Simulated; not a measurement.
The system is CaF3.

```
Ca F
1.0
    -1.89941    1.89941    3.22268
     1.89941   -1.89941    3.22268
     1.89941    1.89941   -3.22268
Ca F
1 3
Direct
  0.00000 0.00000 0.00000
  0.50000 0.50000 0.00000
  0.25000 0.75000 0.50000
  0.75000 0.25000 0.50000
```

The cell comes from a database or a generator and needn't be the stable form of this composition.

Base run:

| Quantity | Value |
| --- | --- |
| Program | unnamed code |
| Functional | LDA |
| Potentials or basis | built-in PAW |
| Cutoff | 420 eV (not typed: the program's choice for these potentials) |
| k mesh | 10 × 10 × 10 |
| Occupations | fermi-dirac, width 0.05 eV |
| Spin | no spin polarisation |

Its results: band gap on the k mesh none (metal or under the smearing width); pressure -9.0 GPa.

Task: The run is repeated on the same cell with these changes: functional from LDA to r2SCAN; cutoff from 420 eV (not typed: the program's choice for these potentials) to 500 eV (not typed: the program's choice for these potentials). What comes out?

Result: Band gap on the k mesh none (metal or under the smearing width); pressure -3.1 GPa.

Caveats: an odd number of electrons without spin polarisation forces a metal; a magnetic or distorted state may lie lower; the PAW data sets come from PBE, with cores solved anew for the run's functional, which leaves a small shift of forces and pressure.

Wall times with 4 atoms in the input: LDA band structure, 7 s; r2SCAN band structure, 13 s. They ran on 2 threads of Arm Neoverse V2. Launch command: `dft run input.yaml --threads 2 --pin off --max-ram 5632MiB --backend cpu --events-out ev --progress --plain --runs-dir out`. Each time covers all that its run computed. The hosts were shared with other jobs. The program was a development build.
